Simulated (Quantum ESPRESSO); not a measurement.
# GaAs (F-43m): phonons against volume

Which modes of GaAs drive its thermal expansion?

Experimental results on record:
- volume expansion coefficient 16.2 1e-6/K, heat capacity C_P per formula unit 46.8 J/mol/K and bulk modulus 74.8 GPa near room temperature (given in “High-Throughput Prediction of Finite-Temperature Properties using the Quasi-Harmonic Approximation”, 2016, arXiv:1603.06924)

Method: DFT LDA, scalar-relativistic, plane waves, PseudoDojo norm-conserving pseudopotentials, in Quantum ESPRESSO 7.5.

### Step 1. The structure

The structure is cubic, space group F-43m (No. 216). The conventional cell has a = 5.654 Å, b = 5.654 Å, c = 5.654 Å, α = 90.00°, β = 90.00°, γ = 90.00°. Nearest to Ga lie 4 As at 2.45 Å. Nearest to As lie 4 Ga at 2.45 Å. Farther neighbours are not listed.

Coordinates:

```cif
data_structure
_symmetry_space_group_name_H-M 'P 1'
_symmetry_Int_Tables_number 1
_cell_length_a 3.9978
_cell_length_b 3.9978
_cell_length_c 3.9978
_cell_angle_alpha 60.000
_cell_angle_beta 60.000
_cell_angle_gamma 60.000
_cell_volume 45.18
loop_
_atom_site_label
_atom_site_type_symbol
_atom_site_fract_x
_atom_site_fract_y
_atom_site_fract_z
_atom_site_occupancy
Ga1 Ga 0.00000 0.00000 0.00000 1
As2 As 0.25000 0.25000 0.25000 1
```

### Step 2. Probe on a coarse mesh

Before spending time, one coarse run tells the gap and the pressure of the starting cell.

File probe.in:

```
&CONTROL
  calculation = 'scf'
  prefix      = 'x'
  outdir      = './tmp'
  pseudo_dir  = './pseudo'
  tprnfor     = .true.
  tstress     = .true.
  verbosity   = 'high'
/
&SYSTEM
  ibrav       = 0
  nat         = 2
  ntyp        = 2
  ecutwfc     = 80.0
  occupations = 'smearing'
  smearing    = 'gaussian'
  degauss     = 0.01
/
&ELECTRONS
  conv_thr         = 1.0d-07
  mixing_beta      = 0.7
  electron_maxstep = 100
/
ATOMIC_SPECIES
 Ga     69.7230  Ga.upf
 As     74.9216  As.upf
CELL_PARAMETERS angstrom
     0.000000000    2.826850000    2.826850000
     2.826850000    0.000000000    2.826850000
     2.826850000    2.826850000    0.000000000
ATOMIC_POSITIONS crystal
 Ga     0.000000000   0.000000000   0.000000000
 As     0.250000000   0.250000000   0.250000000
K_POINTS automatic
 6 6 6 0 0 0
```

Command:

```sh
$ OMP_NUM_THREADS=1 mpirun -n 8 pw.x -nk 8 -in probe.in > probe.out
```

Output:

```text
Program PWSCF v.7.5

     This program is part of the open-source Quantum ESPRESSO suite
     for quantum simulation of materials; please cite
         "P. Giannozzi et al., J. Phys.:Condens. Matter 21 395502 (2009);
         "P. Giannozzi et al., J. Phys.:Condens. Matter 29 465901 (2017);
         "P. Giannozzi et al., J. Chem. Phys. 152 154105 (2020);
     in publications or presentations arising from this work. More details at

     Message from routine setup:
     using ibrav=0 with symmetry is DISCOURAGED, use correct ibrav instead

     G-vector sticks info
     --------------------
     sticks:   dense  smooth     PW     G-vecs:    dense   smooth      PW
     Sum        1261    1261    367                29603    29603    4645

     Using Slab Decomposition

     bravais-lattice index     =            0
     lattice parameter (alat)  =       7.5547  a.u.
     unit-cell volume          =     304.8842 (a.u.)^3
     number of atoms/cell      =            2
     number of atomic types    =            2
     number of electrons       =        28.00
     number of Kohn-Sham states=           18
     kinetic-energy cutoff     =      80.0000  Ry
     charge density cutoff     =     320.0000  Ry
     scf convergence threshold =      1.0E-07
     mixing beta               =       0.7000
     number of iterations used =            8  plain     mixing
     Exchange-correlation= SLA  PW   NOGX NOGC
                           (   1   4   0   0   0   0   0)

     celldm(1)=   7.554690  celldm(2)=   0.000000  celldm(3)=   0.000000
     celldm(4)=   0.000000  celldm(5)=   0.000000  celldm(6)=   0.000000

     crystal axes: (cart. coord. in units of alat)
               a(1) = (   0.000000   0.707107   0.707107 )
               a(2) = (   0.707107   0.000000   0.707107 )
               a(3) = (   0.707107   0.707107   0.000000 )

     reciprocal axes: (cart. coord. in units 2 pi/alat)
               b(1) = ( -0.707107  0.707107  0.707107 )
               b(2) = (  0.707107 -0.707107  0.707107 )
               b(3) = (  0.707107  0.707107 -0.707107 )

     PseudoPot. # 1 for Ga read from file:
     ./pseudo/Ga.upf
     Pseudo is Norm-conserving + core correction, Zval = 13.0
     Using radial grid of 1858 points,  6 beta functions with:
                l(1) =   0
                l(2) =   0
                l(3) =   1
                l(4) =   1
                l(5) =   2
                l(6) =   2

     PseudoPot. # 2 for As read from file:
     ./pseudo/As.upf
     Pseudo is Norm-conserving + core correction, Zval = 15.0
     Using radial grid of 1326 points,  6 beta functions with:
                l(1) =   0
                l(2) =   0
                l(3) =   1
                l(4) =   1
                l(5) =   2
                l(6) =   2

     atomic species   valence    mass     pseudopotential
     Ga               13.00    69.72300     Ga( 1.00)
     As               15.00    74.92160     As( 1.00)

     24 Sym. Ops. (no inversion) found

                                    s                        frac. trans.

      isym =  1     identity

 cryst.   s( 1) = (     1          0          0      )
                  (     0          1          0      )
                  (     0          0          1      )

 cart.    s( 1) = (  1.0000000 -0.0000000  0.0000000 )
                  ( -0.0000000  1.0000000  0.0000000 )
                  ( -0.0000000  0.0000000  1.0000000 )

      isym =  2     180 deg rotation - cart. axis [0,0,1]

 cryst.   s( 2) = (     0          1         -1      )
                  (     1          0         -1      )
                  (     0          0         -1      )

 cart.    s( 2) = ( -1.0000000  0.0000000  0.0000000 )
                  (  0.0000000 -1.0000000  0.0000000 )
                  (  0.0000000 -0.0000000  1.0000000 )

      isym =  3     180 deg rotation - cart. axis [0,1,0]

 cryst.   s( 3) = (     0         -1          1      )
                  (     0         -1          0      )
                  (     1         -1          0      )

 cart.    s( 3) = ( -1.0000000 -0.0000000 -0.0000000 )
                  (  0.0000000  1.0000000 -0.0000000 )
                  (  0.0000000  0.0000000 -1.0000000 )

      isym =  4     180 deg rotation - cart. axis [1,0,0]

 cryst.   s( 4) = (    -1          0          0      )
                  (    -1          0          1      )
                  (    -1          1          0      )

 cart.    s( 4) = (  1.0000000  0.0000000 -0.0000000 )
                  ( -0.0000000 -1.0000000 -0.0000000 )
                  ( -0.0000000 -0.0000000 -1.0000000 )

      isym =  5     120 deg rotation - cart. axis [-1,-1,-1]

 cryst.   s( 5) = (     0          0          1      )
[...]
cart.    s( 5) = (  0.0000000  1.0000000 -0.0000000 )
[...]
isym =  6     120 deg rotation - cart. axis [-1,1,1]

 cryst.   s( 6) = (     1         -1          0      )
[...]
cart.    s( 6) = ( -0.0000000 -1.0000000 -0.0000000 )
[...]
isym =  7     120 deg rotation - cart. axis [1,1,-1]

 cryst.   s( 7) = (    -1          1          0      )
[...]
cart.    s( 7) = ( -0.0000000  1.0000000  0.0000000 )
[...]
isym =  8     120 deg rotation - cart. axis [1,-1,1]

 cryst.   s( 8) = (     0          0         -1      )
[...]
cart.    s( 8) = (  0.0000000 -1.0000000  0.0000000 )
[...]
isym =  9     120 deg rotation - cart. axis [1,1,1]

 cryst.   s( 9) = (     0          1          0      )
[...]
cart.    s( 9) = ( -0.0000000  0.0000000  1.0000000 )
[...]
isym = 10     120 deg rotation - cart. axis [-1,1,-1]

 cryst.   s(10) = (    -1          0          1      )
[...]
cart.    s(10) = (  0.0000000 -0.0000000  1.0000000 )
[...]
isym = 11     120 deg rotation - cart. axis [1,-1,-1]

 cryst.   s(11) = (     1          0         -1      )
[...]
cart.    s(11) = (  0.0000000  0.0000000 -1.0000000 )
[...]
isym = 12     120 deg rotation - cart. axis [-1,-1,1]

 cryst.   s(12) = (     0         -1          0      )
[...]
cart.    s(12) = ( -0.0000000 -0.0000000 -1.0000000 )
[...]
isym = 13     inv. 180 deg rotation - cart. axis [1,1,0]

 cryst.   s(13) = (     1          0         -1      )
[...]
cart.    s(13) = (  0.0000000 -1.0000000  0.0000000 )
[...]
-6.3447  -6.3447  -3.1499   3.0524   7.5639   7.5639   9.5540  13.1477
    13.1477  15.5830

     occupation numbers
     1.0000   1.0000   1.0000   1.0000   1.0000   1.0000   1.0000   1.0000
     1.0000   1.0000   1.0000   1.0000   1.0000   1.0000   0.0000   0.0000
     0.0000   0.0000

          k =-0.3536-0.3536 0.3536 (  3708 PWs)   bands (ev):

   -26.8219 -26.8212 -26.8212 -26.8116 -26.8116  -6.5025  -6.4050  -6.4050
    -6.3425  -6.3425  -2.5360   1.7971   7.3488   7.3488   9.3350  13.0898
    13.0898  16.0753

     occupation numbers
     1.0000   1.0000   1.0000   1.0000   1.0000   1.0000   1.0000   1.0000
     1.0000   1.0000   1.0000   1.0000   1.0000   1.0000   0.0000   0.0000
     0.0000   0.0000

          k = 0.2357 0.0000-0.0000 (  3667 PWs)   bands (ev):

[...]
13.7232  13.7232

     occupation numbers
[...]
0.0000   0.0000

          k = 0.3536 0.1179-0.1179 (  3684 PWs)   bands (ev):

[...]
14.0678  14.5192

     occupation numbers
[...]
0.0000   0.0000

          k =-0.2357-0.4714 0.4714 (  3676 PWs)   bands (ev):

[...]
14.2283  15.4362

     occupation numbers
[...]
0.0000   0.0000

          k =-0.1179-0.3536 0.3536 (  3690 PWs)   bands (ev):

[...]
13.7678  15.5017

     occupation numbers
[...]
0.0000   0.0000

          k = 0.0000-0.2357 0.2357 (  3703 PWs)   bands (ev):

[...]
occupation numbers
[...]
k = 0.4714 0.0000-0.0000 (  3663 PWs)   bands (ev):

[...]
occupation numbers
[...]
k =-0.1179-0.5893 0.5893 (  3680 PWs)   bands (ev):

[...]
occupation numbers
[...]
k =-0.0000-0.4714 0.4714 (  3685 PWs)   bands (ev):

[...]
occupation numbers
[...]
k =-0.7071 0.0000 0.0000 (  3692 PWs)   bands (ev):

[...]
18.5338  18.5340

     occupation numbers
[...]
0.0000   0.0000

          k =-0.2357-0.4714 0.7071 (  3694 PWs)   bands (ev):

[...]
13.5072  16.2428

     occupation numbers
[...]
0.0000   0.0000

          k =-0.1179-0.3536 0.5893 (  3688 PWs)   bands (ev):

   -26.8218 -26.8214 -26.8205 -26.8118 -26.8113  -6.5159  -6.3966  -6.3857
    -6.3541  -6.3430  -1.9893   1.9359   4.8069   6.0221  12.0029  12.7611
    14.6102  15.8025

     occupation numbers
     1.0000   1.0000   1.0000   1.0000   1.0000   1.0000   1.0000   1.0000
     1.0000   1.0000   1.0000   1.0000   1.0000   1.0000   0.0000   0.0000
     0.0000   0.0000

          k =-0.7071 0.2357 0.0000 (  3680 PWs)   bands (ev):

   -26.8223 -26.8209 -26.8203 -26.8120 -26.8110  -6.5248  -6.3885  -6.3797
    -6.3609  -6.3396  -1.7582   1.7457   5.1296   5.2707  11.6711  11.8573
    15.5062  15.8119

     occupation numbers
     1.0000   1.0000   1.0000   1.0000   1.0000   1.0000   1.0000   1.0000
     1.0000   1.0000   1.0000   1.0000   1.0000   1.0000   0.0000   0.0000
     0.0000   0.0000

     the Fermi energy is     8.6595 ev

!    total energy              =    -364.72231475 Ry
     estimated scf accuracy    <       0.00000002 Ry
     smearing contrib. (-TS)   =      -0.00003123 Ry
     internal energy E=F+TS    =    -364.72228352 Ry

     The total energy is F=E-TS. E is the sum of the following terms:
     one-electron contribution =    -193.15163938 Ry
     hartree contribution      =     114.69972673 Ry
     xc contribution           =     -87.91753709 Ry
     ewald contribution        =    -198.35283378 Ry

     convergence has been achieved in   6 iterations

     Forces acting on atoms (cartesian axes, Ry/au):

     atom    1 type  1   force =     0.00000000   -0.00000000   -0.00000000
     atom    2 type  2   force =     0.00000000    0.00000000   -0.00000000
     The non-local contrib.  to forces
     atom    1 type  1   force =     0.00000000   -0.00000000    0.00000000
     atom    2 type  2   force =    -0.00000000   -0.00000000    0.00000000
     The ionic contribution  to forces
     atom    1 type  1   force =     0.00000000    0.00000000   -0.00000000
     atom    2 type  2   force =    -0.00000000    0.00000000   -0.00000000
     The local contribution  to forces
     atom    1 type  1   force =     0.00000000   -0.00000000    0.00000000
     atom    2 type  2   force =     0.00000000    0.00000000    0.00000000
     The core correction contribution to forces
     atom    1 type  1   force =     0.00000000    0.00000000    0.00000000
     atom    2 type  2   force =     0.00000000   -0.00000000    0.00000000
     The Hubbard contrib.    to forces
     atom    1 type  1   force =     0.00000000    0.00000000    0.00000000
     atom    2 type  2   force =     0.00000000    0.00000000    0.00000000
     The SCF correction term to forces
     atom    1 type  1   force =    -0.00000000   -0.00000000   -0.00000000
     atom    2 type  2   force =    -0.00000000    0.00000000    0.00000000

     Total force =     0.000000     Total SCF correction =     0.000000

     Computing stress (Cartesian axis) and pressure

          total   stress  (Ry/bohr**3)                   (kbar)     P=      -21.10
  -0.00014344   0.00000000  -0.00000000          -21.10        0.00       -0.00
   0.00000000  -0.00014344   0.00000000            0.00      -21.10        0.00
   0.00000000  -0.00000000  -0.00014344            0.00       -0.00      -21.10

     kinetic stress (kbar)  89158.77     -0.00     -0.00
                               -0.00  89158.77     -0.00
                               -0.00     -0.00  89158.77

     local   stress (kbar)  -1502.95     -0.00      0.00
                               -0.00  -1502.95      0.00
                                0.00      0.00  -1502.95

     nonloc. stress (kbar) -64552.99     -0.00     -0.00
                               -0.00 -64552.99      0.00
                               -0.00      0.00 -64552.99

     hartree stress (kbar)  18447.35     -0.00      0.00
                               -0.00  18447.35      0.00
                                0.00      0.00  18447.35

     exc-cor stress (kbar)  14051.60      0.00      0.00
                                0.00  14051.60      0.00
                                0.00      0.00  14051.60

     corecor stress (kbar) -23721.46     -0.00      0.00
                               -0.00 -23721.46     -0.00
                                0.00     -0.00 -23721.46

     ewald   stress (kbar) -31901.41      0.00      0.00
                                0.00 -31901.41      0.00
                                0.00      0.00 -31901.41

     hubbard stress (kbar)      0.00      0.00      0.00
                                0.00      0.00      0.00
                                0.00      0.00      0.00

     DFT-D   stress (kbar)      0.00      0.00      0.00
[...]
XDM     stress (kbar)      0.00      0.00      0.00
[...]
dft-nl  stress (kbar)      0.00      0.00      0.00
                                0.00      0.00      0.00
                                0.00      0.00      0.00

     TS-vdW  stress (kbar)      0.00      0.00      0.00
                                0.00      0.00      0.00
                                0.00      0.00      0.00

     MDB     stress (kbar)      0.00      0.00      0.00
                                0.00      0.00      0.00
                                0.00      0.00      0.00

     3D-RISM stress (kbar)      0.00      0.00      0.00
                                0.00      0.00      0.00
                                0.00      0.00      0.00

     Writing all to output data dir ./tmp/x.save/ :
     XML data file, charge density, pseudopotentials, collected wavefunctions

   JOB DONE.
```

It took 2.9 s on 8 MPI ranks of Arm Neoverse V1, shared host.

Numbers from this step:

* volume per atom: 22.59 Å³
* pressure: -2.110 GPa
* gap on the k-mesh: 0.2761 eV

The start is under -2.1 GPa at this level and looks like an insulator or semiconductor on this mesh.

(Continued in part 2 of 7.)

[Logs are printed without paths, hosts, clocks, repeated set-up lines and the standing remarks that a program may print on its own settings, such as how far it seeks lower states.]

[Hosts, paths, dates, database ids (printed as entryN), source tags and the programs' standing remarks are cut or masked in the printed files.]

[A step with changed settings may run another functional than the one named; its input shows which.]

[Of the runs on displaced cells, only some may be shown.]
